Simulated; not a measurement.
# HfB (Fm-3m): further runs

One crystal, HfB, is run at these levels: r2SCAN, r2SCAN+U; tasks: relaxation of cell and atoms.

Everything below comes from runs of the program. Logs are shortened: lines on timing, memory, paths and dates and some standing lists are left out, and cuts for length are marked.

### Step 1. The structure

Symmetry: Fm-3m, No. 225, cubic system. Conventional cell: a = 4.620 Å, b = 4.620 Å, c = 4.620 Å, α = 90.00°, β = 90.00°, γ = 90.00°. Hf (site symmetry m-3m) is surrounded by 6 B at 2.31 Å. Around B (site symmetry m-3m) lie 6 Hf at 2.31 Å.

### Step 2. Relaxation of cell and atoms, r2SCAN

Contents of input.yaml:

```yaml
crystal:
  lattice:
    - [0.0, 2.31, 2.31]
    - [2.31, 0.0, 2.31]
    - [2.31, 2.31, 0.0]
  atoms:
    - { symbol: Hf, position: [0.5, 0.5, 0.5] }
    - { symbol: B, position: [0.0, 0.0, 0.0] }
hamiltonian:
  xc: r2scan
  pseudopotentials: { kind: paw }
kpoints:
  mp_grid: { grid: [10, 10, 10] }
scf:
  occupations: { method: fermi_dirac, width: 0.05 }
output:
  forces: true
  stress: true
  eigenvalues: true
relax:
  f_tol: 0.01
  max_steps: 40
  cell: { stress_tol: 0.05 }
```

Potentials or basis: built-in PAW.

Command:

```console
> dft run input.yaml --threads 2 --pin off --max-ram 5632MiB --backend cpu --events-out ev --progress --plain --runs-dir out
```

Log:

```text
Warning: RAYON_NUM_THREADS=2 ignored (pool sized by the plan → 2); use --threads N
Engine: dft, x86_64-unknown-linux-gnu
Pseudopotentials: kind: paw
Pseudopotential: Hf, paw, valence charge 26, recommended cutoff 500 eV (meta_gga), Hf.paw
Pseudopotential: B, paw, valence charge 3, recommended cutoff 500 eV (meta_gga), B.paw
Functional definition: r2SCAN
  parameter k0 = 0.174
  parameter k1 = 0.065
  parameter a1 = 4.9479
  exchange = r2scan_x(k0 = k0, k1 = k1, a1 = a1)
  correlation = r2scan_c
Crystal: 2 atoms, lattice volume = 24.653 Å³
Basis set: ecut = 500 eV, 609 PW (Γ), exchange–correlation on 96×96×96 points (64 copies of the dense FFT grid, shifted against one another)
Bands: 19, of which v1, the nominal top of the filled ones, is band 15 counted from 1 (14 counted from 0)
Symmetry: 48 space group operations
Space group: Fm-3m (ITA 225), of the structure as read, at distance tolerance 2.9e-5 Å
k-points: 47 of 1000
Non-local potential: Hf, projectors of the file, l = 0: 3, l = 1: 2, l = 2: 2, l = 3: 3
Non-local potential: B, projectors of the file, l = 0: 2, l = 1: 2, l = 2: 1
PAW form: soft (Blöchl's): semilocal exchange-correlation on the pseudo side does not see the compensation charge
PAW frozen core: Hf, regenerated for the run's functional (the file was generated under x = pbe(κ = 0.804, μ = 0.2195149727645171), c = pbe(β = 0.06672455060314922))
PAW frozen core: B, regenerated for the run's functional (the file was generated under x = pbe(κ = 0.804, μ = 0.2195149727645171), c = pbe(β = 0.06672455060314922))
PAW one-centre angular grid: Hf, 974 points (default); XC on 160 Gauss nodes
PAW one-centre angular grid: B, 302 points (default); XC on 160 Gauss nodes
Initial density: superposition of atomic densities (neutral atoms: chi_scale 0, normalization atom), corrected by the library's trained network
Initial wavefunctions: pseudopotential atomic-orbital guess
Functional: x = r2scan, c = r2scan; τ floored in thin density (d = 2e-4 eV/Å³)
SCF iter   1: F=—  HF=-15890.247924 eV  |F-HF|=—  |Δ(HF+E_count)|=         —  Δρ=8.36e-3  dr2=1.44e-2  dr2_τ=1.20e-1  ethr=1.77e-3  ⟨swp⟩=5.1  Hψ=3671  notcnv=0
preconditioner: auto → Kerker (q_TF=auto, 2.803 Å⁻¹)  [metal: Δε(μ)=0.082 eV  Ē_g=19.085 eV  σ=0.050 eV  W_gap=0.34  n_scr=14 (ndim 8)  ℏωp=38.9 eV  f_vac=0.000  D(μ)=1.41/eV (n_scr^D=14)]
SCF iter   2: F=—  HF=-15890.277545 eV  |F-HF|=—  |Δ(HF+E_count)|=   2.96e-2  Δρ=3.27e-3  dr2=9.54e-4  dr2_τ=9.89e-4  ethr=4.96e-5  ⟨swp⟩=2.0  Hψ=2154  notcnv=0  defer=10
SCF iter   3: F=—  HF=-15890.276698 eV  |F-HF|=—  |Δ(HF+E_count)|=   8.47e-4  Δρ=2.71e-3  dr2=7.10e-4  dr2_τ=9.55e-5  ethr=3.29e-6  ⟨swp⟩=2.0  Hψ=1552  notcnv=0  defer=10
SCF iter   4: F=—  HF=-15890.277439 eV  |F-HF|=—  |Δ(HF+E_count)|=   7.41e-4  Δρ=4.15e-4  dr2=2.26e-5  dr2_τ=1.58e-5  ethr=2.45e-6  ⟨swp⟩=2.0  Hψ=1565  notcnv=0  defer=10
SCF iter   5: F=—  HF=-15890.277470 eV  |F-HF|=—  |Δ(HF+E_count)|=   3.15e-5  Δρ=1.42e-4  dr2=4.26e-6  dr2_τ=1.89e-7  ethr=7.81e-8  ⟨swp⟩=2.0  Hψ=1555  notcnv=0  defer=10
SCF iter   6: F=—  HF=-15890.277473 eV  |F-HF|=—  |Δ(HF+E_count)|=   2.56e-6  Δρ=2.80e-5  dr2=1.72e-7  dr2_τ=2.87e-8  ethr=1.47e-8  ⟨swp⟩=2.0  Hψ=1509  notcnv=0  defer=10
SCF iter   7: F=-15890.277473 eV  HF=-15890.277473 eV  |F-HF|=4.18e-8  |Δ(HF+E_count)|=   1.44e-7  Δρ=1.26e-5  dr2=3.67e-8  dr2_τ=1.40e-9  ethr=3.45e-10  ⟨swp⟩=6.0  Hψ=3876  notcnv=0
SCF 1 converged in 7 iterations: F = -15890.277473 eV  dr2 = 3.67e-8
relax step   1: F+E_penalty+E_count = -15890.27747302 eV  Δ(F+E_penalty+E_count) = +0.000e0 eV  max|allowed force component| = 3.635e-29 eV/Å  Δτ_max = 0.0000 Å  P = +28.865 GPa  Ω = 24.653 Å³  (7 SCF iters, dr2 threshold 1.00e-7 eV, accepted)
Crystal: 2 atoms, lattice volume = 28.437 Å³
Basis set: ecut = 500 eV, 725 PW (Γ), exchange–correlation on 96×96×96 points (64 copies of the dense FFT grid, shifted against one another)
Initial density: handed on by an earlier stage of this run
Initial wavefunctions: those handed on with the density
iter 1 solved again at ethr=3.61e-5 eV; its pass at ethr=3.10e-3 eV (dr2=1.05e-2 eV) is discarded
SCF iter   1: F=—  HF=-15890.156133 eV  |F-HF|=—  |Δ(HF+E_count)|=         —  Δρ=7.73e-3  dr2=1.12e-2  dr2_τ=3.83e-1  ethr=3.61e-5  ⟨swp⟩=2.0  Hψ=6543  notcnv=0
[... 24 lines left out ...]
SCF iter   1: F=—  HF=-15890.557947 eV  |F-HF|=—  |Δ(HF+E_count)|=         —  Δρ=9.95e-5  dr2=2.14e-6  dr2_τ=5.98e-5  ethr=7.10e-9  ⟨swp⟩=3.6  Hψ=5700  notcnv=0
preconditioner: auto → Kerker (q_TF=auto, 2.743 Å⁻¹)  [metal: Δε(μ)=0.060 eV  Ē_g=18.514 eV  σ=0.050 eV  W_gap=0.27  n_scr=14 (ndim 8)  ℏωp=36.4 eV  f_vac=0.000  D(μ)=1.61/eV (n_scr^D=14)]
SCF iter   2: F=—  HF=-15890.558027 eV  |F-HF|=—  |Δ(HF+E_count)|=   8.01e-5  Δρ=9.36e-5  dr2=3.46e-6  dr2_τ=1.02e-7  ethr=7.10e-9  ⟨swp⟩=2.1  Hψ=1573  notcnv=0
SCF iter   3: F=—  HF=-15890.558027 eV  |F-HF|=—  |Δ(HF+E_count)|=   5.73e-7  Δρ=3.62e-5  dr2=4.81e-7  dr2_τ=3.49e-8  ethr=7.10e-9  ⟨swp⟩=2.0  Hψ=1043  notcnv=0
SCF iter   4: F=-15890.558027 eV  HF=-15890.558027 eV  |F-HF|=1.24e-8  |Δ(HF+E_count)|=   2.78e-8  Δρ=1.36e-5  dr2=5.94e-8  dr2_τ=1.22e-9  ethr=6.90e-10  ⟨swp⟩=4.5  Hψ=3782  notcnv=0
SCF 4 converged in 4 iterations: F = -15890.558027 eV  dr2 = 5.94e-8
relax step   4: F+E_penalty+E_count = -15890.55802689 eV  Δ(F+E_penalty+E_count) = -5.705e-5 eV  max|allowed force component| = 2.127e-29 eV/Å  Δτ_max = 0.0000 Å  P = +0.005 GPa  Ω = 28.108 Å³  energy of the carried Pulay correction = -3.309e-4 eV  (4 SCF iters, dr2 threshold 2.00e-7 eV, accepted)
Basis set: ecut = 500 eV, 725 PW (Γ), exchange–correlation on 100×100×100 points (64 copies of the dense FFT grid, shifted against one another)
Initial wavefunctions: pseudopotential atomic-orbital guess (no wavefunctions were taken with the density)
iter 1 solved again at ethr=6.30e-9 eV; its pass at ethr=3.10e-3 eV (dr2=1.83e-6 eV) is discarded
SCF iter   1: F=—  HF=-15890.558653 eV  |F-HF|=—  |Δ(HF+E_count)|=         —  Δρ=1.23e-4  dr2=4.57e-7  dr2_τ=2.93e-6  ethr=6.30e-9  ⟨swp⟩=3.4  Hψ=6319  notcnv=0
preconditioner: auto → Kerker (q_TF=auto, 2.743 Å⁻¹)  [metal: Δε(μ)=0.060 eV  Ē_g=18.516 eV  σ=0.050 eV  W_gap=0.27  n_scr=14 (ndim 8)  ℏωp=36.4 eV  f_vac=0.000  D(μ)=1.61/eV (n_scr^D=14)]
SCF iter   2: F=—  HF=-15890.558657 eV  |F-HF|=—  |Δ(HF+E_count)|=   3.50e-6  Δρ=6.80e-5  dr2=1.89e-7  dr2_τ=2.03e-7  ethr=1.58e-9  ⟨swp⟩=2.0  Hψ=1566  notcnv=0
SCF iter   3: F=—  HF=-15890.558658 eV  |F-HF|=—  |Δ(HF+E_count)|=   1.04e-6  Δρ=3.53e-5  dr2=5.28e-8  dr2_τ=5.97e-8  ethr=6.50e-10  ⟨swp⟩=2.0  Hψ=1378  notcnv=0
SCF iter   4: F=—  HF=-15890.558658 eV  |F-HF|=—  |Δ(HF+E_count)|=   4.15e-7  Δρ=4.35e-6  dr2=4.26e-9  dr2_τ=1.56e-10  ethr=1.82e-10  ⟨swp⟩=2.0  Hψ=1569  notcnv=0
SCF iter   5: F=—  HF=-15890.558658 eV  |F-HF|=—  |Δ(HF+E_count)|=   4.16e-9  Δρ=1.52e-6  dr2=5.10e-10  dr2_τ=1.66e-10  ethr=1.47e-11  ⟨swp⟩=2.0  Hψ=1566  notcnv=0
SCF iter   6: F=—  HF=-15890.558658 eV  |F-HF|=—  |Δ(HF+E_count)|=  2.44e-10  Δρ=3.71e-7  dr2=3.67e-11  dr2_τ=1.36e-11  ethr=1.76e-12  ⟨swp⟩=2.0  Hψ=1566  notcnv=0
SCF iter   7: F=-15890.558658 eV  HF=-15890.558658 eV  |F-HF|=1.09e-11  |Δ(HF+E_count)|=  5.82e-11  Δρ=1.17e-7  dr2=2.69e-12  dr2_τ=7.26e-13  ethr=1.00e-12  ⟨swp⟩=5.2  Hψ=3613  notcnv=0
SCF 5 converged in 7 iterations: F = -15890.558658 eV  dr2 = 2.69e-12
relax step   5: F+E_penalty+E_count = -15890.55865808 eV  Δ(F+E_penalty+E_count) = -6.312e-4 eV  max|allowed force component| = 2.186e-29 eV/Å  Δτ_max = 0.0000 Å  P = +0.038 GPa  Ω = 28.108 Å³  stress off target by 3.81e-2 GPa  SCF on the basis re-selected at this cell (its energy is not comparable with the rows above)  (7 SCF iters)
basis re-selected at this cell: Δ(F+E_penalty+E_count) = -6.312e-4 eV, ΔP = +0.033 GPa vs the last step (what re-selecting the basis moved, of the pressure what is left beyond the Pulay correction that the steps carried, after the strain that the cell walked since its last selection, with what the two solves' SCF thresholds leave and, on support functions, any second-order correction that the steps lacked; it is no measure of the basis error at this ecutwfc). The dense FFT grid was sized anew with the basis: this SCF ran on 25×25×25 points, the steps before it on 24×24×24, so part of this shift can come from that change (see relax.cell in the input reference). This SCF's stress stands 3.81e-2 GPa from its target on what of the cell is left free (relax.cell.stress_tol is 5.00e-2 GPa) and its largest allowed force component is 2.19e-29 eV/Å (relax.f_tol is 1.00e-2 eV/Å): within both
SCF converged after 7 iterations
Free energy (F): -15890.558658 eV
Harris-Foulkes:  -15890.558658 eV  (|F-HF|=1.09e-11)
Internal energy: -15890.546104 eV  (E = F + TS)
E sigma→0 (E₀):  -15890.552381 eV
Entropy (-TS):   -0.012554 eV (-6.277 meV/atom)
Fermi energy:    16.989877 eV
--- Per-component energies (eV) ---
  E_band       = 16.975619
  E_kinetic    = 470.010416
  E_local      = -5361.824515  (includes V_loc(G=0)·N_el)
  E_nonlocal   = -1235.832122
  E_hartree    = 2522.158043
  E_xc         = -314.361250
  E_vxc        = -333.885570  (∫ρ·V_xc dr)
  E_paw        = -7032.396274  (= ΣΔE_a)
  E_vpaw       = 1417.907353  (= ΣTr[D̂ρ^β])
  E_aug_tail   = -0.000002  (compensation charges beyond the density's cutoff)
  E_vtau       = 16.284057  (kinetic-family band-sum trace: ∫τ·v_τ [+ j·A + Jᵃ·Aᵃ] dr)
  E_ewald      = -4938.603479
  E_core_change = 0.303080  (= ΣΔE_core)
  E_smearing   = -0.012554  (= −TS)
  E_closure    = 0.000000  (closes the sum)
  Σ components = -15890.558658   (vs F -15890.558658, Δ=0.00e0)
--- Forces (eV/Å), atoms counted from 1 ---
  atom   1  Hf     0.00000000    -0.00000000    -0.00000000
  atom   2  B     -0.00000000     0.00000000    -0.00000000
  max |Σ_I F_I| component: 4.04e-29 eV/Å
--- Stress (GPa, compression-positive) ---
        0.038150      -0.000000       0.000000
       -0.000000       0.038150      -0.000000
        0.000000      -0.000000       0.038150
  P = ⅓ Tr σ = 0.0381 GPa (0.381 kbar)
--- Band table (eV; the first three rows and the last of 47) ---
  k-point 0: bands = ["-45.2301", "-13.0870", "-13.0870", "-13.0870", "6.3071", "6.3127", "6.3127", "6.3127", "6.3715", "6.3715", "6.3715", "7.2736", "19.2969", "19.2969", "19.2969", "20.8334", "20.8334", "20.8334", "20.8532"]
  k-point 1: bands = ["-45.2276", "-13.1337", "-13.0918", "-13.0918", "6.3088", "6.3110", "6.3168", "6.3168", "6.3675", "6.3675", "6.3717", "7.5300", "18.3748", "18.8435", "18.8435", "19.8683", "19.8683", "21.2572", "22.7862"]
  k-point 2: bands = ["-45.2212", "-13.2538", "-13.1045", "-13.1045", "6.3032", "6.3186", "6.3276", "6.3276", "6.3575", "6.3575", "6.3722", "8.2587", "16.8005", "17.5801", "17.5801", "20.4338", "20.4338", "21.6942", "24.9678"]
  k-point 46: bands = ["-45.1957", "-13.4222", "-13.3429", "-13.2564", "6.3307", "6.3324", "6.3328", "6.3417", "6.3494", "6.3520", "6.3520", "10.8942", "15.4800", "15.6149", "15.9931", "21.3719", "23.0008", "24.0928", "24.2246"]
--- Relaxed structure (4 steps of the walk, 4 accepted, 1 SCFs on fresh bases) ---
  F+E_penalty+E_count = -15890.55865808 eV   max|allowed force component| = 2.186e-29 eV/Å   (the final SCF, on the basis selected at the relaxed cell)
  cell:  # Å, volume = 28.1076 Å³
    - [-6.623983642764268e-34, 2.4132268343648047, 2.4132268343648047]
    - [2.4132268343648047, -1.0861502024809076e-33, 2.4132268343648047]
    - [2.4132268343648047, 2.4132268343648047, -6.70757959017896e-35]
  atoms:
    - { symbol: Hf, position: [0.5, 0.5, 0.5] }
    - { symbol: B, position: [-1.1290173735986618e-35, 1.4329835895686128e-35, 9.987461381819896e-36] }
```

Wall time 3.3 s (2 threads of AMD EPYC 9R45 (Zen 5), shared host); peak memory 0.41 GiB.

Results:

| Item | Value |
| --- | --- |
| Free energy | -15890.5587 eV |
| Relaxed volume | 14.05 Å³/atom |
| Relaxed cell | a = 3.413 Å, b = 3.413 Å, c = 3.413 Å, α = 60.00°, β = 60.00°, γ = 60.00° |
| Space group after relaxing (to 0.05 Å) | Fm-3m (No. 225) |
| Energy gained by relaxing | 140.6 meV/atom |
| Ionic steps | 5 |
| Pressure after relaxing | 0.0 GPa |
| Band gap on the k mesh | none (metal or under the smearing width) |

The path:
```tsv
step	energy change (eV)	largest force (eV/Å)	volume (Å³)
1	0.0000	0.0000	24.65
2	-0.2785	0.0000	28.44
3	-0.2805	0.0000	28.16
4	-0.2806	0.0000	28.11
5	-0.2812	0.0000	28.11
```

Final structure:
```yaml
crystal:
  lattice:
    - [0.00000, 2.41323, 2.41323]
    - [2.41323, 0.00000, 2.41323]
    - [2.41323, 2.41323, 0.00000]
  atoms:
    - { symbol: Hf, position: [0.50000, 0.50000, 0.50000] }
    - { symbol: B, position: [0.00000, 0.00000, 0.00000] }
```

Caveat: the plane-wave basis is chosen anew once the cell has moved, so the energies of steps on either side of that aren't comparable; the PAW data sets come from PBE, with cores solved anew for the run's functional, which leaves a small shift of forces and pressure.

### Step 3. Relaxation of cell and atoms, r2SCAN+U

Changes to input.yaml since step 2:

```diff
@@ -11,2 +11,3 @@
   pseudopotentials: { kind: paw }
+  hubbard: { sites: [{ species: Hf, l: d, u_eff: 1.0 }] }
 kpoints:
```

Potentials or basis: built-in PAW.

Command:

```console
> dft run input.yaml --threads 2 --pin off --max-ram 5632MiB --backend cpu --events-out ev --progress --plain --runs-dir out
```

Wall time 4.3 s (2 threads of AMD EPYC 9R45 (Zen 5), shared host); peak memory 0.43 GiB.

The run converged. Its results:

```yaml
Free_energy: -15889.5546 eV
Relaxed_volume: 14.18 Å³/atom
Relaxed_cell: a = 3.423 Å, b = 3.423 Å, c = 3.423 Å, α = 60.00°, β = 60.00°, γ = 60.00°
Space_group_after_relaxing_to_0.05_Å: Fm-3m (No. 225)
Energy_gained_by_relaxing: 160.0 meV/atom
Ionic_steps: 5
Pressure_after_relaxing: 0.0 GPa
Band_gap_on_the_k_mesh: none (metal or under the smearing width)
```

Step by step:
```
step  energy change (eV)  largest force (eV/Å)  volume (Å³)
   1              0.0000                0.0000        24.65
   2             -0.3191                0.0000        28.44
   3             -0.3192                0.0000        28.37
   4             -0.3193                0.0000        28.35
   5             -0.3200                0.0000        28.35
```

Final structure:
```
Hf B
1.0
     0.00000    2.42021    2.42021
     2.42021    0.00000    2.42021
     2.42021    2.42021    0.00000
Hf B
1 1
Direct
  0.50000 0.50000 0.50000
  0.00000 0.00000 0.00000
```

Levels at points of the mesh, in eV from the Fermi level:
```
             k point  band 11  band 12  band 13  band 14  band 15  band 16  band 17  band 18  band 19
  (0.00, 0.00, 0.00)   -10.85    -9.77     2.43     2.43     2.43     3.77     3.77     3.77     3.79
 (0.00, 0.00, -0.50)   -10.85    -5.00    -4.78    -1.23    -1.23     6.10     6.10     6.95     7.95
(0.00, -0.50, -0.50)   -10.87    -6.87    -1.54    -0.55     1.96     1.96     5.48     7.27     7.27
```

Eigenvalues of the final occupation matrices:
| site | spin | trace | eigenvalues |
| --- | --- | --- | --- |
| site 1 | 1 | 1.45 | 0.22 0.22 0.22 0.39 0.39 |

Caveat: the volume moved by over 15 %; the plane-wave basis is chosen anew once the cell has moved, so the energies of steps on either side of that aren't comparable; U without spin polarisation on a metal has little footing; the PAW data sets come from PBE, with cores solved anew for the run's functional, which leaves a small shift of forces and pressure; the U is typed as a test and isn't derived for this compound.
